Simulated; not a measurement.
Input for the program (plane-wave DFT, PAW):

```yaml
crystal:
  lattice:
    - [2.89, 0.0, 0.0]
    - [-1.445, 2.5028134169, 0.0]
    - [0.0, 0.0, 2.83]
  atoms:
    - { symbol: W, position: [0.3333333333, 0.6666666667, 0.5] }
    - { symbol: "N", position: [0.0, 0.0, 0.0] }
basis:
  ecutwfc: 420
kpoints:
  mp_grid: { grid: [18, 18, 14] }
hamiltonian:
  xc: pbe
scf:
  occupations: { method: gaussian, width: 0.1 }
output:
  forces: true
  stress: true
  eigenvalues: true
  populations: true
```

Launched with
```bash
dft run input.yaml --threads 1 --pin off --max-ram 2560MiB --backend cpu --events-out ev --progress --plain --runs-dir out
```

All numbers below come from DFT PBE, scalar-relativistic, plane waves, PAW.

Abridged output (final results; tables in files aren't shown):

```
SCF 1 converged in 6 iterations: F = -10768.953789 eV  dr2 = 3.49e-9
SCF converged after 6 iterations
Free energy (F): -10768.953789 eV
Harris-Foulkes:  -10768.953789 eV  (|F-HF|=1.18e-9)
Internal energy: -10768.949678 eV  (E = F + TS)
E sigma→0 (E₀):  -10768.951733 eV
Entropy (-TS):   -0.004111 eV (-2.056 meV/atom)
Fermi energy:    22.954465 eV
--- Per-component energies (eV) ---
  E_band       = -44.067896
  E_kinetic    = 585.069499
  E_local      = -700.236951  (includes V_loc(G=0)·N_el)
  E_nonlocal   = 45.684777
  E_hartree    = 243.193238
  E_xc         = -328.032987
  E_vxc        = -316.617999  (∫ρ·V_xc dr)
  E_paw        = -8689.874173  (= ΣΔE_a)
  E_vpaw       = -144.354746  (= ΣTr[D̂ρ^β])
  E_aug_tail   = 0.000028  (compensation charges beyond the density's cutoff)
  E_ewald      = -1924.753108
  E_smearing   = -0.004111  (= −TS)
--- Forces (eV/Å), atoms counted from 1 ---
  atom   1  W      0.00000000     0.00000000     0.00000000
  atom   2  N      0.00000000     0.00000000     0.00000000
--- Stress (GPa, compression-positive) ---
        0.263968       0.000000       0.000000
        0.000000       0.263968       0.000000
        0.000000       0.000000      14.218574
  P = ⅓ Tr σ = 4.9155 GPa (49.155 kbar)
--- Band table (eV; the first three rows and the last of 296) ---
  k-point 0: bands = ["-52.7622", "-16.9773", "-16.5928", "-16.5928", "3.3397", "16.5543", "16.5543", "16.6092", "18.4935", "23.8407", "24.3806", "24.3806", "24.6677", "24.6677"]
  k-point 1: bands = ["-52.7601", "-17.0193", "-16.5893", "-16.5893", "3.4455", "16.3341", "16.5990", "16.5990", "18.6808", "23.5994", "23.5994", "24.0390", "25.2711", "25.2711"]
  k-point 2: bands = ["-52.7540", "-17.1355", "-16.5795", "-16.5795", "3.7499", "15.6137", "16.7257", "16.7257", "19.2290", "22.6767", "22.6767", "24.5550", "25.6577", "25.6577"]
  k-point 295: bands = ["-52.6489", "-17.5442", "-17.1196", "-17.0650", "5.5673", "12.8208", "14.5210", "17.3203", "20.5381", "25.2033", "25.5223", "27.5420", "28.7027", "30.4417"]
--- Löwdin populations: 2 sites ---
  site symbol q [e]
     0      W     13.2351
     1      N      5.6644
  spilling = 0.005290 (of n_electrons = 19.000000)
```

Self-consistency was reached.

The run took 13 s on 1 thread of Intel(R) Xeon(R) Platinum 8259CL CPU @ 2.50GHz (Skylake/Cascade Lake), with other jobs on the host, peak memory 0.52 GiB.

Spin–orbit coupling is left out, which can shift energies with elements as heavy as these.